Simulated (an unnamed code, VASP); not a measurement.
# Two plane-wave programs on GaAs

```
CELL_PARAMETERS angstrom
0.00000 2.82685 2.82685
2.82685 0.00000 2.82685
2.82685 2.82685 0.00000
ATOMIC_POSITIONS crystal
Ga 0.00000 0.00000 0.00000
As 0.25000 0.25000 0.25000
```

Alike in both runs: task relaxation of cell and atoms; functional PBEsol; k mesh 8 × 8 × 8; no spin polarisation.

|  | VASP | unnamed code |
| --- | --- | --- |
| version | VASP 6.6.1 | unnamed code |
| potentials or method | VASP PAW PBE potentials, release 64 (Ga_d, As) | plane waves, PAW |
| plane-wave cutoff (eV) | 600 | 476 |
| occupations | gaussian, width 0.01 eV | fixed |
| valence electrons in the cell | 18 | 28 |

```tsv
	VASP	unnamed code	unnamed code less VASP
relaxed volume (Å³/atom)	22.69	22.64	-0.055
relaxed cell length with the largest relative difference (Å)	4.004	4.001	-0.0033
```

The two sets of potentials don't hold the same shells in valence.

Caveats: the PAW data sets were made with another functional, which shifts forces and pressure a little (VASP). Zero-point motion and thermal expansion aren't in these numbers.
